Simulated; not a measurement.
Runs of the program on ZrPRu. It takes space group P-62m (No. 189, hexagonal). The conventional cell has a = 6.454 Å, b = 6.454 Å, c = 3.801 Å, α = 90.00°, β = 90.00°, γ = 120.00°. Ru (site symmetry m2m) has 4 P at 2.47 to 2.49 Å and 2 Ru at 2.73 Å as nearest neighbours. Zr (site symmetry m2m) has 5 P at 2.68 to 2.72 Å and 6 Ru at 2.90 to 3.01 Å as nearest neighbours. P (site symmetry -62m) has 6 Ru at 2.47 Å and 3 Zr at 2.68 Å as nearest neighbours. P (site symmetry -6) has 3 Ru at 2.49 Å and 6 Zr at 2.72 Å as nearest neighbours. The cell is a database's computed one.

```csv
task,level,cell,cutoff (eV),points for each segment of the path,gap on the mesh (eV),pressure (GPa),relaxed volume (Å³/atom),largest force (eV/Å)
band structure,LDA,as given,420,10,none,-8.6,-,0.10
band structure,r2SCAN,as given,500,10,none,(a),-,(b)
relaxation of cell and atoms,r2SCAN,relaxed,500,-,none,0.0,15.22,-
relaxation of cell and atoms,LDA,relaxed,420,-,none,0.0,14.66,-
```

Alike in all rows: potentials or basis built-in PAW; no spin polarisation; k mesh 5 × 5 × 7; smearing fermi-dirac 0.05 eV.

Task: Estimate the missing entries.

Result: (a) -0.2; (b) 0.05.

Caveats: the PAW data sets come from PBE, with cores solved anew for the run's functional, which leaves a small shift of forces and pressure; the plane-wave basis is chosen anew once the cell has moved, so the energies of steps on either side of that aren't comparable (some runs).

A k mesh can miss the band edges, and the runs leave out spin-orbit coupling on Ru, Zr.

A gap of «none» marks a metal or a gap under the smearing width.

Wall time of the runs with 9 atoms in the input: LDA band structure, 40 s; LDA cell relaxation, 59 s; r2SCAN band structure, 80 s; r2SCAN cell relaxation, 93 s. They ran on 4 threads of Intel Xeon at 2.5 GHz (Skylake/Cascade Lake). Launch command: `dft run input.yaml --threads 4 --pin off --max-ram 11264MiB --backend cpu --events-out ev --progress --plain --runs-dir out`. The times give a sense of scale, and aren't a controlled comparison. The hosts were shared, so the times are rough. The program was a development build.
